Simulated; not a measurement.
A crystal relaxed with r2SCAN has space group Cmc2_1 (No. 36) and a = 7.808 Å, b = 4.617 Å, c = 4.132 Å.

| atom | site | x | y | z |
| --- | --- | --- | --- | --- |
| B | 8b | 0.1651 | 0.1591 | 0.5678 |
| Xx | 4a | 0.5000 | 0.7453 | 0.5003 |
| Xx | 8b | 0.7909 | 0.8696 | 0.4184 |

r2SCAN gives an indirect gap of 9.36 eV, from k = (-0.109, 0.109, 0.370) to Γ; the least direct gap is 9.66 eV at Γ. With HSE06 the valence top lies at k = (-0.109, 0.109, 0.370) and the conduction bottom at Γ, 10.63 eV higher; the smallest vertical gap, at Γ, is 10.89 eV. The PBE0 gap is indirect, 11.40 eV (k = (-0.109, 0.109, 0.370) to Γ), below the direct gap of 11.65 eV at Γ. Meshes: r2SCAN 6×6×6, HSE06 6×6×6, PBE0 6×6×6. r2SCAN's ε∞ is 2.9, 2.8 and 2.9 along x, y and z.

Q: Which element is Xx?
A. O
B. Te
C. S
D. Se

A: A. Xx is O: a 10-atom cell of B2O3 (Cmc2_1) from a materials database. B is surrounded by 4 O at 1.38–1.51 Å; O is surrounded by 2 B at 1.38 Å; O is surrounded by 3 B at 1.49–1.51 Å.

The values are computed, spin-unpolarised, and not measurements.

Where an edge lies off the special points, it is a point of the mesh or the k point where a search put PBE's edge or least direct gap, reused for the other functionals, whose own edges may lie a little apart.

Coordinates of k points refer to the reciprocal vectors of the primitive cell of the runs.

The meshes of the hybrids are coarse, so their gaps aren't converged to the digits shown.

Run times: 8 timed runs behind this (inputs of 10 atoms) took 4.1 s to 4.6 min of wall time each (median 39 s), on 4 threads of Intel Xeon at 2.7 GHz. For example: PBE band structure, 8.6 s; r2SCAN single point, 8.6 s; PBE relaxation, 36 s; r2SCAN relaxation, 43 s; HSE06 single point, 4.3 min; PBE0 single point, 4.6 min. This isn't a like-for-like benchmark. The hosts were shared, so the times are rough. The program was a development build.
